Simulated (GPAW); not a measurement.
# TiSe (P6_3/mmc) in GPAW: single point with PBE

Aim: the single point of TiSe with PBE.

Program: GPAW 26.7.0. These are calculated values, not measurements. Logs are shortened: lines on timing, memory, paths and dates and some standing lists are left out, and cuts for length are marked. The log counts tension as positive stress, the text compression.

### 1 The crystal as given

It takes space group P6_3/mmc (No. 194, hexagonal). Conventional cell: a = 3.559 Å, b = 3.559 Å, c = 6.220 Å, α = 90.00°, β = 90.00°, γ = 120.00°. Around Se (site symmetry -6m2) lie 6 Ti at 2.58 Å. Around Ti (site symmetry -3m) lie 6 Se at 2.58 Å.

### 2 Single point, PBE

run.py

```python
from ase import Atoms
from ase.dft.bandgap import bandgap
from ase.io import write
from ase.units import GPa
from gpaw import GPAW, PW

atoms = Atoms(['Se', 'Se', 'Ti', 'Ti'],
              cell=[[3.559, 0.0, 0.0],
                    [-1.7795, 3.0821844121, 0.0],
                    [0.0, 0.0, 6.22]],
              scaled_positions=[[0.6666666667, 0.3333333333, 0.75],
                                [0.3333333333, 0.6666666667, 0.25],
                                [0.0, 0.0, 0.5],
                                [0.0, 0.0, 0.0]],
              pbc=True)

calc = GPAW(mode=PW(600),
            xc='PBE',
            kpts={'size': (9, 9, 5), 'gamma': True},
            occupations={'name': 'methfessel-paxton', 'order': 0, 'width': 0.02},
            nbands=34,
            convergence={'density': 1e-05, 'energy': 1e-05},
            maxiter=150,
            txt='gpaw.txt')
atoms.calc = calc
energy = atoms.get_potential_energy()
forces = atoms.get_forces()
stress = atoms.get_stress()
calc.write('gs.gpw')
write('result.traj', atoms)
print(f'Energy: {energy:.6f} eV')
print('Forces (eV/A):')
print(forces.round(4))
print('Stress (GPa):', (stress / GPa).round(3))
print('Fermi level:', round(calc.get_fermi_level(), 4), 'eV')
print(f'Gap: {bandgap(calc)[0]:.4f} eV, direct: {bandgap(calc, direct=True)[0]:.4f} eV')
```

Potentials or basis: GPAW PAW data sets (gpaw-data 1.2.1), pw.

Command:

```sh
OMP_NUM_THREADS=1 python run.py
```

gpaw.txt:

```text
__  _  _
 | _ |_)|_||  |
 |__||  | ||/\| - 26.7.0

Input parameters:
  mode=PW(ecut=600.0),
  convergence={'density': 1e-05, 'energy': 1e-05},
  kpts=MonkhorstPack(size=(9, 9, 5), gamma=True),
  maxiter=150,
  nbands=34,
  occupations=Occupations(name='methfessel-paxton', order=0, width=0.02),
  xc=XC(name='PBE')

Diagonalizing LCAO Hamiltonian
Converting LCAO to pw mode

            Se

       Ti
         Se

       Ti

Atoms  # Å, Bohr magnetons
|   | symbol |         x |        y |        z |    initial magnetic moments |
|---|--------|-----------|----------|----------|-----------------------------|
| 0 |     Se |  1.779500 | 1.027395 | 4.665000 | ( 0.0000,  0.0000,  0.0000) |
| 1 |     Se | -0.000000 | 2.054790 | 1.555000 | ( 0.0000,  0.0000,  0.0000) |
| 2 |     Ti |  0.000000 | 0.000000 | 3.110000 | ( 0.0000,  0.0000,  0.0000) |
| 3 |     Ti |  0.000000 | 0.000000 | 0.000000 | ( 0.0000,  0.0000,  0.0000) |

Unit cell  # Å
| periodic |         x |        y |        z |  lengths |     angles |
|----------|-----------|----------|----------|----------|------------|
|      yes |  3.559000 | 0.000000 | 0.000000 | 3.559000 |  90.000000 |
|      yes | -1.779500 | 3.082184 | 0.000000 | 3.559000 |  90.000000 |
|      yes |  0.000000 | 0.000000 | 6.220000 | 6.220000 | 120.000000 |

Number of symmetries: 12
Symmetry operations  # r_c * U_cc + t_c -> r_c
|    | kind |            matrix            |
|----|------|------------------------------|
|  0 |  σ   |  1, 1, 0,  0,-1, 0,  0, 0, 1 |
|  1 |  S6  |  1, 1, 0, -1, 0, 0,  0, 0,-1 |
|  2 |  E   |  1, 0, 0,  0, 1, 0,  0, 0, 1 |
|  3 |  C2  |  1, 0, 0, -1,-1, 0,  0, 0,-1 |
|  4 |  C2  |  0, 1, 0,  1, 0, 0,  0, 0,-1 |
|  5 |  C3  |  0, 1, 0, -1,-1, 0,  0, 0, 1 |
|  6 |  S6  |  0,-1, 0,  1, 1, 0,  0, 0,-1 |
|  7 |  σ   |  0,-1, 0, -1, 0, 0,  0, 0, 1 |
|  8 |  σ   | -1, 0, 0,  1, 1, 0,  0, 0, 1 |
|  9 |  i   | -1, 0, 0,  0,-1, 0,  0, 0,-1 |
| 10 |  C3  | -1,-1, 0,  1, 0, 0,  0, 0, 1 |
| 11 |  C2  | -1,-1, 0,  0, 1, 0,  0, 0,-1 |

BZ-sampling:
  Number of BZ points: 405
  Number of IBZ points: 50

  Monkhorst-Pack size: [9, 9, 5]
  Monkhorst-Pack shift: [0, 0, 0]

K-points  # in reciprocal-cell coordinates
|     |                                coordinates |     weight |
|-----|--------------------------------------------|------------|
|   0 | (  0.00000000,   0.00000000,   0.00000000) | 0.00246914 |
|   1 | (  0.00000000,   0.00000000,   0.20000000) | 0.00493827 |
|   2 | (  0.00000000,   0.00000000,   0.40000000) | 0.00493827 |
|   3 | (  0.11111111,   0.00000000,  -0.40000000) | 0.01481481 |
|   4 | (  0.11111111,   0.00000000,  -0.20000000) | 0.01481481 |
|   5 | (  0.11111111,   0.00000000,   0.00000000) | 0.01481481 |
|   6 | (  0.11111111,   0.00000000,   0.20000000) | 0.01481481 |
|   7 | (  0.11111111,   0.00000000,   0.40000000) | 0.01481481 |
|   8 | (  0.22222222,  -0.11111111,   0.00000000) | 0.01481481 |
|   9 | (  0.22222222,  -0.11111111,   0.20000000) | 0.02962963 |
| ... |                                            |            |
|  49 | (  0.44444444,   0.44444444,   0.40000000) | 0.02962963 |

Plane wave coefficients: 2292
Cutoff: 600.0 eV

Spin-components: 1 (collinear spins)
Bands:           34
Projectors:      22
Spin-degeneracy: 2
Datatype:        complex128

Parallelization:
  kpt:    1
  domain: 1
  band:   1

Density:
  Valence electrons: 36.0
  Components: 1
  Grid points: [21 21 36]
  Charge: 0.0  # |e|

Potential:
  Grid points: [21 21 36]

species:
  Se:
    name:    Selenium
    Z:       34.0
    valence: 6
    core:    28
    charge:  0.0  # [|e|]
    compensation charges:
      type: gauss
      rc: 0.27  # [Å]
      lmax: 2
    cutoffs:
      filter: 1.77  # [Å]
      core: 2.67  # [Å]
    projectors
    | kind |    occ | energy [eV] | rcut [Å] |
    |------|--------|-------------|----------|
    |   4s |  2.000 |     -17.277 |    0.847 |
    |   4p |  4.000 |      -6.512 |    1.005 |
    |    s |        |       9.935 |    0.847 |
    |    p |        |      20.699 |    1.005 |
    |    d |        |       0.000 |    0.847 |

    Using partial waves for Se as LCAO basis

  Ti:
    name:    Titanium
    Z:       22.0
    valence: 12
    core:    10
    charge:  0.0  # [|e|]
    compensation charges:
      type: gauss
      rc: 0.38  # [Å]
      lmax: 2
    cutoffs:
      filter: 2.23  # [Å]
      core: 1.02  # [Å]
    projectors
    | kind |    occ | energy [eV] | rcut [Å] |
    |------|--------|-------------|----------|
    |   3s |  2.000 |     -62.623 |    1.270 |
    |   4s |  2.000 |      -4.466 |    1.270 |
    |   3p |  6.000 |     -38.862 |    1.058 |
    |   4p |  0.000 |      -1.466 |    1.058 |
    |   3d |  2.000 |      -4.258 |    1.058 |
    |    d |        |      22.953 |    1.058 |

    Using partial waves for Ti as LCAO basis

Reference energy: -178655.092824  # eV

eigensolver:
  PPCG
  Converge bands: occupied
  niter=2

density mixing:
  MSR1-Mixer
  Pratt-step length: 0.05
  Maximum mixing coefficient: 0.75
  Old densities: 10
  SVD Regularization: 0.005
  Good broyden scale: 1.0
  Trust region scale: 1.0
  Backstep threshold: 4.0
  History deletion threshold: 6.0
  Fourier metric: weight=20.0, sigma=0.015

occupation numbers:
  Methfessel-Paxton:
    width: 0.0200  # eV
    order: 0

poisson solver:
  ecut: 4800.0  # eV

xc functional:
  name: PBE with 2 nearest neighbor stencil

convergence criteria:
- Maximum integral of absolute [dens]ity change: 1e-05 electrons / valence electron
- Maximum [total energy] change in last 3 cyles: 1e-05 eV / valence electron
- Maximum integral of absolute [eigenst]ate change: 4e-08 eV^2 / valence electron
maximum number of iterations: 150

SCF iterations
|iter     | |      energy | eigst |  dens |
|---------|-|-------------|-------|-------|
|iter:   1| |  -24.453439 | +0.40 |       |
|iter:   2| |  -24.490714 | -2.01 | -1.45 |
|iter:   3| |  -24.729698 | -1.39 | -1.47 |
|iter:   4| |  -24.446543 | -1.53 | -1.50 |
|iter:   5| |  -24.436816 | -2.74 | -1.88 |
|iter:   6| |  -24.437695 | -3.80 | -2.43 |
|iter:   7| |  -24.437864 | -5.18 | -3.13 |
|iter:   8| |  -24.437749c| -6.06 | -3.07 |
|iter:   9| |  -24.437747c| -6.32 | -3.52 |
|iter:  10| |  -24.437747c| -7.72c| -4.38 |
|iter:  11| |  -24.437747c| -7.82c| -4.82 |
|iter:  12| |  -24.437747c| -8.42c| -5.55c|

Converged in 12 steps
Energy contributions relative to reference atoms: (reference = -178655.092824)

Energy contributions:
  Kinetic:          39.780697
  Coulomb:         -35.003220
  Zero:             -0.165563
  External:          0.000000
  Xc:              -29.049396
  Entropy:          -0.000531
  Spinorbit:         0.000000
  ----------------------------
  Free energy:     -24.438013
  Extrapolated:    -24.437747

dipole moment: (-11.263138, -19.508328, -19.684361)  # |e|*Ang

Fermi level: 10.354
Eigenvalues  # (at kpt = [0.000, 0.000, 0.000])
| band index |      eig [eV] | occ [0-2] |
|------------|---------------|-----------|
|          0 |       -47.042 |     2.000 |
|        ... |               |           |
|         13 |         7.992 |     2.000 |
|         14 |         8.455 |     2.000 |
|         15 |         8.645 |     2.000 |
|         16 |         8.645 |     2.000 |
|         17 |         9.886 |     2.000 |
|         18 |         9.886 |     2.000 |
|         19 |         9.916 |     2.000 |
|         20 |         9.916 |     2.000 |
|         21 |        11.520 |     0.000 |
|         22 |        11.520 |     0.000 |
|         23 |        12.682 |     0.000 |
|         24 |        13.647 |     0.000 |
|         25 |        13.759 |     0.000 |
|         26 |        14.319 |     0.000 |
|         27 |        14.319 |     0.000 |
|         28 |        17.409 |     0.000 |
|        ... |               |           |
|         33 |        22.323 |     0.000 |

No gap
No difference between direct/indirect transitions

Forces  # eV/Ang
|        x |        y |        z |
|----------|----------|----------|
| -0.00000 |  0.00000 |  0.00001 |  # Se   0
| -0.00000 | -0.00000 | -0.00001 |  # Se   1
| -0.00000 | -0.00000 |  0.00000 |  # Ti   2
|  0.00000 |  0.00000 |  0.00000 |  # Ti   3

Stress tensor  # eV/Ang^3
|         x |         y |         z |
|-----------|-----------|-----------|
| -0.006206 |  0.000000 |  0.000000 |
|  0.000000 | -0.006206 |  0.000000 |
|  0.000000 |  0.000000 | -0.070820 |

# Writing to gs.gpw (mode='')
```

Run time: 74 s. Hardware: 1 thread of Arm Neoverse V2, shared host; peak memory 0.23 GiB.

What came out:

- Free energy: -24.4380 eV
- Pressure: 4.4 GPa
- Band gap on the k mesh: none (metal or under the smearing width)

Stress tensor (GPa, compression positive):
```
 0.99  0.00  0.00
 0.00  0.99  0.00
 0.00  0.00 11.35
```
